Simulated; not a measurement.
## Barrier of one jump, Li in Si

The calculation used an electronic-structure code, DFT PBE, scalar-relativistic, plane waves, PAW. Run with 420 eV cutoff, 2×2×2 k-mesh, shifted by half a step, Gaussian smearing of 0.02 eV, no spin polarisation.

In a supercell of 32 host sites with charge +1, interstitial Li hops to an equivalent place, moving 3.18 Å between the relaxed ends. Climbing-image nudged elastic band at fixed cell with images 0 (start) to 6 (end), the path measured over all atoms, converged to 0.05 eV/Å; the order of the saddle wasn't checked, and the small cell leaves errors of about a tenth of an eV.

Start:

```xyz
33
Lattice="0.0000 -6.6706 6.3650 0.0000 6.6706 6.3650 -7.7026 0.0000 -6.3650" Properties=species:S:1:pos:R:3 pbc="T T T"
Si   -5.7782   -1.1005    0.4025
Si   -1.9242   -1.1005    6.7675
Si   -3.8542    2.2086    0.4039
Si   -3.8487    2.2086    6.7689
Si   -5.7303   -1.1409    6.7489
Si   -0.0001   -4.3902    6.7456
Si   -0.0002    2.2164    6.7681
Si   -1.9719   -1.1410    0.3836
Si   -3.8861   -2.2481    3.5886
Si    0.0001   -2.1792    9.9665
Si   -1.9267    1.1110    3.5791
Si   -1.9216    1.1145    9.9539
Si   -3.8160    4.4224    3.5887
Si   -5.7761    1.1108   -2.7859
Si   -5.7813    1.1145    3.5890
Si    0.0003   -2.2285    3.5678
Si   -5.7782   -1.1005    2.7800
Si   -1.9241   -1.1005    9.1451
Si   -3.8541    2.2086    2.7784
Si   -3.8488   -4.4620    2.7784
Si   -5.7302   -1.1411   -3.5660
Si   -0.0001    2.2805    2.8022
Si   -0.0002    2.2165    9.1443
Si   -1.9720   -1.1411    2.7993
Si   -3.8161   -2.2482    5.9589
Si    0.0003    4.4420    5.9796
Si   -1.9215    1.1144    5.9585
Si   -1.9270    1.1112   -0.3969
Si   -3.8861   -2.2481   -0.4059
Si   -5.7813    1.1144   -0.4066
Si   -5.7759    1.1110    5.9681
Si    0.0001   -2.1791    5.9461
Li    0.0003   -0.0007    1.5916
```

Atom 33 jumps to (0.000, 0.001, 4.773) Å.

(1) Give the energy along the band and the structure at its top.

Answers

(1)
```tsv
image	path (Å)	E − E(0) (eV)	Li x (Å)	Li y (Å)	Li z (Å)	force on Li (eV/Å)
0	0.00	0.000	0.000	-0.001	1.592	0.01
1	0.54	0.155	0.000	-0.002	2.114	0.56
2	1.07	0.542	0.000	-0.001	2.648	0.73
3	1.61	0.776	0.000	0.000	3.183	0.00
4	2.14	0.542	0.000	0.001	3.717	0.73
5	2.68	0.155	0.000	0.002	4.252	0.56
6	3.21	0.000	0.000	0.001	4.773	0.01
```

Barrier 0.78 eV. Image 3:
```xyz
33
Lattice="0.0000 -6.6706 6.3650 0.0000 6.6706 6.3650 -7.7026 0.0000 -6.3650" Properties=species:S:1:pos:R:3 pbc="T T T"
Si   -5.7802   -1.1138    0.3838
Si   -1.9223   -1.1138    6.7488
Si   -3.8527    2.2241    0.3872
Si   -3.8499    2.2241    6.7522
Si   -5.7702   -1.1120    6.7715
Si    0.0000   -4.4404    6.7722
Si    0.0000    2.2163    6.7384
Si   -1.9323   -1.1120    0.4065
Si   -3.9034   -2.2404    3.6111
Si    0.0000   -2.1547    9.9824
Si   -2.0073    1.1593    3.5805
Si   -1.9224    1.1003    9.9664
Si   -3.7991    4.4302    3.6111
Si   -5.6953    1.1593   -2.7845
Si   -5.7803    1.1003    3.6014
Si    0.0000   -2.3260    3.5765
Si   -5.7802   -1.1003    2.7637
Si   -1.9223   -1.1003    9.1287
Si   -3.9035    2.2404    2.7539
Si   -3.7991   -4.4302    2.7539
Si   -5.6953   -1.1593   -3.5805
Si    0.0000    2.3260    2.7885
Si    0.0000    2.1547    9.1127
Si   -2.0072   -1.1593    2.7845
Si   -3.8526   -2.2241    5.9779
Si    0.0000    4.4543    5.9916
Si   -1.9323    1.1120    5.9586
Si   -1.9223    1.1138   -0.3838
Si   -3.8499   -2.2241   -0.3872
Si   -5.7703    1.1120   -0.4065
Si   -5.7803    1.1138    5.9812
Si    0.0000   -2.2302    5.9578
Li    0.0000    0.0000    3.1825
```

Cost: 1 run of about 8.2 core-minutes, on Arm Neoverse V2 (shared hosts).